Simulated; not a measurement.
# ZrS2 (P-3m1): relaxation of cell and atoms with revPBE0

Aim: the relaxation of cell and atoms of ZrS2 with revPBE0.

Everything below comes from runs of the program. Logs are shortened: lines on timing, memory, paths and dates and some standing lists are left out, and cuts for length are marked.

## (1) Starting point

Symmetry: P-3m1, No. 164, trigonal system. Conventional cell: a = 3.691 Å, b = 3.691 Å, c = 6.041 Å, α = 90.00°, β = 90.00°, γ = 120.00°. Around Zr (site symmetry -3m) lie 6 S at 2.57 Å. S (site symmetry 3m) is surrounded by 3 Zr at 2.57 Å.

The cell is a database's computed one.

## (2) Relaxation of cell and atoms, revPBE0

The input, input.yaml:

```yaml
crystal:
  lattice:
    - [3.6913825498, 0.0, 0.0]
    - [-1.8456912749, 3.1968310632, 0.0]
    - [0.0, 0.0, 6.04107701]
  atoms:
    - { symbol: Zr, position: [0.0, 0.0, 0.0] }
    - { symbol: S, position: [0.3333333333, 0.6666666667, 0.23790997] }
    - { symbol: S, position: [0.6666666667, 0.3333333333, 0.76209003] }
hamiltonian:
  xc: revpbe0
  pseudopotentials: { kind: paw }
kpoints:
  mp_grid: { grid: [4, 4, 3] }
scf:
  occupations: { method: fermi_dirac, width: 0.05 }
output:
  forces: true
  stress: true
relax:
  f_tol: 0.01
  max_steps: 40
  cell: { stress_tol: 0.05 }
```

Potentials or basis: built-in PAW.

Command:

```sh
> dft run input.yaml --threads 2 --pin off --max-ram 5632MiB --backend cpu --events-out ev --progress --plain --runs-dir out
```

Output:

```text
Warning: RAYON_NUM_THREADS=2 ignored (pool sized by the plan → 2); use --threads N
Engine: dft, aarch64-unknown-linux-gnu
Pseudopotentials: kind: paw
Pseudopotential: Zr, paw, valence charge 12, recommended cutoff 420 eV (normal), Zr.paw
Pseudopotential: S, paw, valence charge 6, recommended cutoff 420 eV (normal), S.paw
Functional definition: revPBE0
  parameter a = 0.25
  parameter kappa = 1.245
  parameter beta = 0.06672455060314922
  exchange = (1 - a)*pbe_x(kappa = kappa, mu = beta*pi^2/3) + a*exact_x
  correlation = pbe_c(beta = beta)
Crystal: 3 atoms, lattice volume = 71.289 Å³
Basis set: ecut = 420 eV, 1389 PW (Γ), exchange–correlation on 50×50×90 points (8 copies of the dense FFT grid, shifted against one another)
Bands: 16, of which v1, the nominal top of the filled ones, is band 12 counted from 1 (11 counted from 0)
Symmetry: 12 space group operations
Space group: P-3m1 (ITA 164), of the structure as read, at distance tolerance 4.1e-5 Å
k-points: 9 of 48
Non-local potential: Zr, projectors of the file, l = 0: 3, l = 1: 2, l = 2: 2, l = 3: 2
Non-local potential: S, projectors of the file, l = 0: 2, l = 1: 2, l = 2: 2
PAW form: soft (Blöchl's): semilocal exchange-correlation on the pseudo side does not see the compensation charge
PAW frozen core: Zr, regenerated for the run's functional, and the local potential with it (the file was generated under x = pbe(κ = 0.804, μ = 0.2195149727645171), c = pbe(β = 0.06672455060314922))
PAW frozen core: S, regenerated for the run's functional, and the local potential with it (the file was generated under x = pbe(κ = 0.804, μ = 0.2195149727645171), c = pbe(β = 0.06672455060314922))
PAW one-centre angular grid: Zr, 590 points (default); XC on 64 Gauss nodes
PAW one-centre angular grid: S, 110 points (default); XC on 64 Gauss nodes
Initial density: superposition of atomic densities (neutral atoms: chi_scale 0, normalization atom), corrected by the library's trained network
Initial wavefunctions: pseudopotential atomic-orbital guess
Functional: x = revpbe(κ = 1.245, μ = 0.2195149727645171), c = pbe(β = 0.06672455060314922), warm-up for x = 0.75 revpbe(κ = 1.245, μ = 0.2195149727645171) + 0.25 exact, c = pbe(β = 0.06672455060314922)
SCF iter   1: F=—  HF=-6002.408514 eV  |F-HF|=—  |Δ(HF+E_count)|=         —  Δρ=2.49e-3  dr2=5.08e-3  ethr=1.77e-3  ⟨swp⟩=5.4  Hψ=603  notcnv=0
preconditioner: auto → none  [insulator: Δε(μ)=1.176 eV  Ē_g=7.744 eV  σ=0.050 eV  W_gap=1.00  n_scr=22 (ndim 8)  ℏωp=17.6 eV  f_vac=0.029  D(μ)=0.00/eV (n_scr^D=0)]
SCF iter   2: F=—  HF=-6002.408539 eV  |F-HF|=—  |Δ(HF+E_count)|=   2.51e-5  Δρ=1.19e-3  dr2=1.05e-3  ethr=2.11e-5  ⟨swp⟩=4.0  Hψ=410  notcnv=0  defer=1
SCF iter   3: F=—  HF=-6002.408885 eV  |F-HF|=—  |Δ(HF+E_count)|=   3.46e-4  Δρ=8.03e-4  dr2=9.40e-4  ethr=4.38e-6  ⟨swp⟩=4.1  Hψ=319  notcnv=0  defer=1
iter 4 solved again at ethr=2.29e-7 eV; its pass at ethr=3.92e-6 eV (dr2=5.50e-5 eV) is discarded
SCF iter   4: F=—  HF=-6002.408857 eV  |F-HF|=—  |Δ(HF+E_count)|=   2.80e-5  Δρ=3.29e-4  dr2=5.79e-5  ethr=2.29e-7  ⟨swp⟩=3.0  Hψ=567  notcnv=0
SCF iter   5: F=—  HF=-6002.408922 eV  |F-HF|=—  |Δ(HF+E_count)|=   6.54e-5  Δρ=4.27e-5  dr2=1.29e-6  ethr=2.29e-7  ⟨swp⟩=3.0  Hψ=290  notcnv=0
SCF iter   6: F=—  HF=-6002.408925 eV  |F-HF|=—  |Δ(HF+E_count)|=   2.47e-6  Δρ=1.51e-5  dr2=3.86e-7  ethr=5.36e-9  ⟨swp⟩=4.0  Hψ=335  notcnv=0
SCF iter   7: F=—  HF=-6002.408925 eV  |F-HF|=—  |Δ(HF+E_count)|=   3.09e-8  Δρ=4.08e-6  dr2=2.34e-8  ethr=1.61e-9  ⟨swp⟩=3.0  Hψ=278  notcnv=0
SCF iter   8: F=—  HF=-6002.408925 eV  |F-HF|=—  |Δ(HF+E_count)|=   1.53e-8  Δρ=6.33e-7  dr2=3.62e-10  ethr=9.76e-11  ⟨swp⟩=4.0  Hψ=320  notcnv=0
SCF iter   9: F=—  HF=-6002.408925 eV  |F-HF|=—  |Δ(HF+E_count)|=  3.06e-10  Δρ=1.98e-7  dr2=5.90e-11  ethr=1.51e-12  ⟨swp⟩=3.0  Hψ=344  notcnv=0
SCF iter  10: F=-6002.408925 eV  HF=-6002.408925 eV  |F-HF|=1.82e-12  |Δ(HF+E_count)|=  1.18e-11  Δρ=4.45e-8  dr2=1.35e-12  ethr=1.00e-12  ⟨swp⟩=3.0  Hψ=265  notcnv=0
SCF 1 converged in 10 iterations: F = -6002.408925 eV  dr2 = 1.35e-12
Initial density: handed on by an earlier stage of this run
Initial wavefunctions: those handed on with the density
Functional: x = 0.75 revpbe(κ = 1.245, μ = 0.2195149727645171) + 0.25 exact, c = pbe(β = 0.06672455060314922)
Frozen-core exchange: fock
iter 1 solved again at ethr=4.31e-4 eV; its pass at ethr=1.00e-1 eV (dr2=1.03e-1 eV) is discarded
SCF iter   1: F=—  HF=-6003.768070 eV  |F-HF|=—  |Δ(HF+E_count)|=         —  Δρ=8.11e-3  dr2=1.38e-1  ethr=4.31e-4  ⟨swp⟩=4.0  Hψ=655  notcnv=0
preconditioner: auto → none  [insulator: Δε(μ)=2.850 eV  Ē_g=10.197 eV  σ=0.050 eV  W_gap=1.00  n_scr=22 (ndim 8)  ℏωp=17.6 eV  f_vac=0.032  D(μ)=0.00/eV (n_scr^D=0)]
SCF iter   2: F=—  HF=-6003.745437 eV  |F-HF|=—  |Δ(HF+E_count)|=   2.26e-2  Δρ=5.41e-3  dr2=7.50e-2  ethr=4.31e-4  ⟨swp⟩=4.0  Hψ=438  notcnv=0
SCF iter   3: F=—  HF=-6003.729496 eV  |F-HF|=—  |Δ(HF+E_count)|=   1.59e-2  Δρ=1.61e-3  dr2=4.32e-3  ethr=2.60e-4  ⟨swp⟩=3.0  Hψ=368  notcnv=0
SCF iter   4: F=—  HF=-6003.745226 eV  |F-HF|=—  |Δ(HF+E_count)|=   1.57e-2  Δρ=1.43e-3  dr2=2.62e-3  ethr=5.94e-6  ⟨swp⟩=4.0  Hψ=393  notcnv=0
SCF iter   5: F=—  HF=-6003.744479 eV  |F-HF|=—  |Δ(HF+E_count)|=   7.47e-4  Δρ=3.04e-4  dr2=1.27e-4  ethr=5.94e-6  ⟨swp⟩=3.6  Hψ=305  notcnv=0
SCF iter   6: F=—  HF=-6003.744992 eV  |F-HF|=—  |Δ(HF+E_count)|=   5.13e-4  Δρ=2.34e-4  dr2=4.27e-5  ethr=1.52e-7  ⟨swp⟩=4.0  Hψ=394  notcnv=0
SCF iter   7: F=-6003.744982 eV  HF=-6003.744982 eV  |F-HF|=4.02e-8  |Δ(HF+E_count)|=   1.06e-5  Δρ=2.49e-5  dr2=3.90e-6  ethr=1.52e-7  ⟨swp⟩=3.0  Hψ=291  notcnv=0
SCF 2 stopped early in 7 iterations: F = -6003.744982 eV  dr2 = 3.90e-6
  Residual-converged pass: ⟨swp⟩=4.0  Hψ=430  notcnv=0  max |occ|·‖R‖ = 6.5e-6 eV (tolerance 6.7e-6 eV)  dr2=3.93e-6  dr2_onsite=1.82e-8  max |Δocc| = 4.4e-16
hybrid outer 1: dexx = +1.974e-2 eV, tail = 1.95e-5 eV
Frozen-core exchange: fock
[... 328 lines left out ...]
SCF iter   2: F=—  HF=-6003.683578 eV  |F-HF|=—  |Δ(HF+E_count)|=   1.53e-2  Δρ=2.85e-3  dr2=3.47e-2  ethr=2.98e-4  ⟨swp⟩=3.9  Hψ=393  notcnv=0  defer=1
iter 3 solved again at ethr=2.18e-6 eV; its pass at ethr=1.15e-4 eV (dr2=5.24e-4 eV) is discarded
SCF iter   3: F=—  HF=-6003.676542 eV  |F-HF|=—  |Δ(HF+E_count)|=   7.04e-3  Δρ=6.33e-4  dr2=1.76e-2  ethr=2.18e-6  ⟨swp⟩=3.0  Hψ=621  notcnv=0
SCF iter   4: F=—  HF=-6003.813751 eV  |F-HF|=—  |Δ(HF+E_count)|=   1.37e-1  Δρ=3.23e-3  dr2=3.63e-2  ethr=2.18e-6  ⟨swp⟩=5.6  Hψ=581  notcnv=0
SCF iter   5: F=—  HF=-6003.802733 eV  |F-HF|=—  |Δ(HF+E_count)|=   1.10e-2  Δρ=6.00e-4  dr2=6.65e-4  ethr=2.18e-6  ⟨swp⟩=4.7  Hψ=468  notcnv=0
SCF iter   6: F=—  HF=-6003.804505 eV  |F-HF|=—  |Δ(HF+E_count)|=   1.77e-3  Δρ=3.86e-4  dr2=4.26e-4  ethr=1.74e-6  ⟨swp⟩=3.9  Hψ=343  notcnv=0  defer=1
SCF iter   7: F=-6003.804369 eV  HF=-6003.804369 eV  |F-HF|=9.65e-8  |Δ(HF+E_count)|=   1.36e-4  Δρ=3.14e-5  dr2=1.45e-5  ethr=1.72e-6  ⟨swp⟩=3.0  Hψ=309  notcnv=0
SCF 30 stopped early in 7 iterations: F = -6003.804369 eV  dr2 = 1.45e-5
  Residual-converged pass: ⟨swp⟩=5.0  Hψ=508  notcnv=0  max |occ|·‖R‖ = 5.6e-6 eV (tolerance 6.7e-6 eV)  dr2=1.44e-5  dr2_onsite=2.68e-8  max |Δocc| = 4.8e-17
hybrid outer 1: dexx = +1.415e-1 eV, tail = 1.22e-4 eV
Frozen-core exchange: fock
[... 171 lines left out ...]
SCF iter   3: F=—  HF=-6003.806564 eV  |F-HF|=—  |Δ(HF+E_count)|=   1.29e-5  Δρ=4.15e-6  dr2=3.16e-8  ethr=1.14e-10  ⟨swp⟩=2.0  Hψ=609  notcnv=0
SCF iter   4: F=—  HF=-6003.806564 eV  |F-HF|=—  |Δ(HF+E_count)|=   3.32e-7  Δρ=2.65e-6  dr2=2.61e-9  ethr=1.14e-10  ⟨swp⟩=4.9  Hψ=455  notcnv=0  defer=22
SCF iter   5: F=—  HF=-6003.806564 eV  |F-HF|=—  |Δ(HF+E_count)|=   4.37e-9  Δρ=6.81e-7  dr2=1.41e-10  ethr=1.09e-11  ⟨swp⟩=4.3  Hψ=366  notcnv=0  defer=16
SCF iter   6: F=-6003.806562 eV  HF=-6003.806564 eV  |F-HF|=2.54e-6  |Δ(HF+E_count)|=  1.74e-10  Δρ=1.42e-7  dr2=1.75e-11  ethr=1.00e-12  ⟨swp⟩=3.0  Hψ=272  notcnv=0
SCF 45 converged in 6 iterations: F = -6003.806562 eV  dr2 = 1.75e-11
  Residual-converged pass: ⟨swp⟩=5.0  Hψ=516  notcnv=0  max |occ|·‖R‖ = 9.3e-9 eV (tolerance 1.0e-8 eV)  dr2=2.00e-11  dr2_onsite=8.36e-13  max |Δocc| = 2.1e-21
hybrid outer 1: dexx = +7.917e-6 eV, tail = 7.92e-6 eV
Frozen-core exchange: fock
SCF iter   1: F=—  HF=-6003.806569 eV  |F-HF|=—  |Δ(HF+E_count)|=         —  Δρ=2.93e-6  dr2=2.10e-9  ethr=2.41e-9  ⟨swp⟩=11.0  Hψ=558  notcnv=0
preconditioner: auto → none  [insulator: Δε(μ)=2.854 eV  Ē_g=9.959 eV  σ=0.050 eV  W_gap=1.00  n_scr=22 (ndim 8)  ℏωp=15.4 eV  f_vac=0.265  D(μ)=0.00/eV (n_scr^D=0)]
SCF iter   2: F=—  HF=-6003.806569 eV  |F-HF|=—  |Δ(HF+E_count)|=   4.48e-9  Δρ=7.84e-7  dr2=1.85e-10  ethr=8.29e-12  ⟨swp⟩=3.0  Hψ=318  notcnv=0
SCF iter   3: F=-6003.806569 eV  HF=-6003.806569 eV  |F-HF|=3.75e-10  |Δ(HF+E_count)|=   5.98e-9  Δρ=2.35e-7  dr2=2.27e-11  ethr=1.00e-12  ⟨swp⟩=3.7  Hψ=351  notcnv=0
SCF 46 converged in 3 iterations: F = -6003.806569 eV  dr2 = 2.27e-11
  Residual-converged pass: ⟨swp⟩=5.0  Hψ=490  notcnv=0  max |occ|·‖R‖ = 8.8e-9 eV (tolerance 1.0e-8 eV)  dr2=2.35e-11  dr2_onsite=1.64e-12  max |Δocc| = 3.3e-17
hybrid outer 2: dexx = +1.607e-9 eV, tail = 8.60e-11 eV, Δε = 1.13e-4 eV (about 2.44e-6 eV left of the loop's levels), ΔF = 1.79e-4 eV/Å (tail 7.16e-4)
relax step  15: F+E_penalty+E_count = -6003.80656929 eV  Δ(F+E_penalty+E_count) = -1.665e-3 eV  max|allowed force component| = 2.164e-3 eV/Å  Δτ_max = 0.0000 Å  P = +0.024 GPa  Ω = 93.191 Å³  stress off target by 2.69e-2 GPa  SCF on the basis re-selected at this cell (its energy is not comparable with the rows above)  (9 SCF iters)
basis re-selected at this cell: Δ(F+E_penalty+E_count) = -1.665e-3 eV, ΔP = -0.001 GPa vs the last step (what re-selecting the basis moved, of the pressure what is left beyond the Pulay correction that the steps carried, after the strain that the cell walked since its last selection, with what the two solves' SCF thresholds leave and, on support functions, any second-order correction that the steps lacked; it is no measure of the basis error at this ecutwfc). The dense FFT grid was sized anew with the basis: this SCF ran on 25×25×54 points, the steps before it on 25×25×48, so part of this shift can come from that change (see relax.cell in the input reference). This SCF's stress stands 2.69e-2 GPa from its target on what of the cell is left free (relax.cell.stress_tol is 5.00e-2 GPa) and its largest allowed force component is 2.16e-3 eV/Å (relax.f_tol is 1.00e-2 eV/Å): within both
hybrid SCF converged: 2 outer / 9 inner (+0 warm-up), last move |dexx| = 1.61e-9 eV, tail = 8.60e-11 eV
Stability not checked: this state was not tested for a lower state beside it, because the functional holds exact exchange (a hybrid, or Hartree-Fock), whose exchange loop this test does not read (fock_operator; see scf.lower_state_search)
Free energy (F): -6003.806569 eV
Frozen-core exchange: fock
Harris-Foulkes:  -6003.806569 eV  (|F-HF|=3.75e-10)
Internal energy: -6003.806569 eV  (E = F + TS)
E sigma→0 (E₀):  -6003.806569 eV
Fermi energy:    3.831714 eV
--- Per-component energies (eV) ---
  E_band       = -299.947938
  E_kinetic    = 544.535537
  E_local      = -2289.964490  (includes V_loc(G=0)·N_el)
  E_nonlocal   = 131.319551
  E_hartree    = 906.705724
  E_xc         = -275.399753
  E_vxc        = -283.257584  (∫ρ·V_xc dr)
  E_exx        = -63.970277  (= α·E_x^exact, valence–valence)
  E_paw        = -4181.349430  (= ΣΔE_a)
  E_vpaw       = -88.051933  (= ΣTr[D̂ρ^β])
  E_aug_tail   = 0.000026  (compensation charges beyond the density's cutoff)
  E_ewald      = -775.038817
  E_core_change = -0.644641  (= ΣΔE_core)
  E_smearing   = -0.000000  (= −TS)
  E_closure    = -0.000000  (closes the sum)
  Σ components = -6003.806569   (vs F -6003.806569, Δ=0.00e0)
--- Forces (eV/Å), atoms counted from 1 ---
  atom   1  Zr     0.00000000     0.00000000     0.00000000
  atom   2  S     -0.00000000     0.00000000    -0.00216394
  atom   3  S      0.00000000    -0.00000000     0.00216394
  max |Σ_I F_I| component: 1.85e-17 eV/Å
--- Stress (GPa, compression-positive) ---
        0.026911       0.000000       0.000000
        0.000000       0.026911      -0.000000
        0.000000      -0.000000       0.016707
  P = ⅓ Tr σ = 0.0235 GPa (0.235 kbar)
--- Band table (eV; the first three rows and the last of 9) ---
  k-point 0: bands = ["-49.9915", "-26.6415", "-26.4678", "-26.4678", "-11.2886", "-9.9559", "-1.6377", "-0.5779", "-0.5779", "1.7694", "2.4117", "2.4117", "5.7622", "5.7622"]
  k-point 1: bands = ["-49.9915", "-26.6415", "-26.4678", "-26.4678", "-11.2848", "-9.9626", "-1.5773", "-0.5776", "-0.5776", "1.6080", "2.4101", "2.4101", "5.7618", "5.7618"]
  k-point 2: bands = ["-49.9818", "-26.6167", "-26.6068", "-26.4995", "-10.7000", "-10.0535", "-1.2221", "-0.8845", "-0.2863", "0.0449", "1.5008", "2.0621", "5.6439", "7.0236"]
  k-point 8: bands = ["-49.9722", "-26.6964", "-26.5902", "-26.5792", "-10.1080", "-10.0699", "-1.4578", "-1.0480", "-0.2648", "0.2334", "0.3152", "1.3021", "6.4090", "6.9764"]
  guard bands above this table: 2 of the run's 16 bands. The solve was not asked for them (output.publish_guard_bands: true or output.eigenvalues: true publishes all)
--- Relaxed structure (13 steps of the walk, 13 accepted, 2 SCFs on fresh bases) ---
  F+E_penalty+E_count = -6003.80656929 eV   max|allowed force component| = 2.164e-3 eV/Å   (the final SCF, on the basis selected at the relaxed cell)
  cell:  # Å, volume = 93.1915 Å³
    - [3.7052748517805254, 0.0, 1.1316160665373485e-32]
    - [-1.8526374258902627, 3.208862149645556, -6.054043266404703e-33]
    - [1.8519293818762008e-32, -7.4825429570754535e-34, 7.837990123896542]
  atoms:
    - { symbol: Zr, position: [3.2102664256329424e-34, -4.717097549457536e-34, -3.828728934934969e-19] }
    - { symbol: S, position: [0.3333333333333333, 0.6666666666666666, 0.18220928273019402] }
    - { symbol: S, position: [0.6666666666666665, 0.3333333333333333, 0.8177907172698061] }
```

It took 2.5 min on 2 threads of Arm Neoverse V2, shared host; peak memory 1 GiB.

Results:

```yaml
Free_energy: -6003.8066 eV
Relaxed_volume: 31.06 Å³/atom
Relaxed_cell: a = 3.705 Å, b = 3.705 Å, c = 7.838 Å, α = 90.00°, β = 90.00°, γ = 120.00°
Space_group_after_relaxing_to_0.05_Å: P-3m1 (No. 164)
Energy_gained_by_relaxing: 20.5 meV/atom
Ionic_steps: 15
Pressure_after_relaxing: 0.0 GPa
Band_gap_on_the_k_mesh: 2.85 eV, indirect (least direct gap 3.35 eV)
```

Forces on the atoms (eV/Å):
```
Zr   0.000  0.000  0.000
S    0.000  0.000 -0.002
S    0.000  0.000  0.002
```

Step by step:
```tsv
step	energy change (eV)	largest force (eV/Å)	volume (Å³)
1	0.0000	0.1353	71.29
2	-0.0056	0.3842	76.78
3	-0.0318	0.0440	76.63
4	-0.0421	0.0365	78.44
5	-0.0491	0.0098	81.83
6	-0.0501	0.0421	83.82
7	-0.0503	0.0213	84.63
8	-0.0504	0.0040	84.42
9	-0.0564	0.0059	84.42
10	-0.0584	0.0116	86.62
11	-0.0598	0.0371	90.01
12	-0.0600	0.0021	90.64
13	-0.0600	0.0147	92.93
14	-0.0599	0.0014	93.19
15	-0.0616	0.0022	93.19
```

Final structure:
```
Zr S
1.0
     3.70527    0.00000    0.00000
    -1.85264    3.20886    0.00000
     0.00000    0.00000    7.83799
Zr S
1 2
Cartesian
  0.0000 0.0000 0.0000
  0.0000 2.1392 1.4282
  1.8526 1.0696 6.4098
```

Caveat: the k mesh is coarse (spacing up to 0.49 Å⁻¹), so the values aren't converged; the volume moved by over 15 %; odd divisions of the mesh miss points on the zone boundary, where band edges often lie, so the gap on the mesh can be too wide; the plane-wave basis is chosen anew once the cell has moved, so the energies of steps on either side of that aren't comparable; the PAW data sets come from PBE, with cores solved anew for the run's functional, which leaves a small shift of forces and pressure.
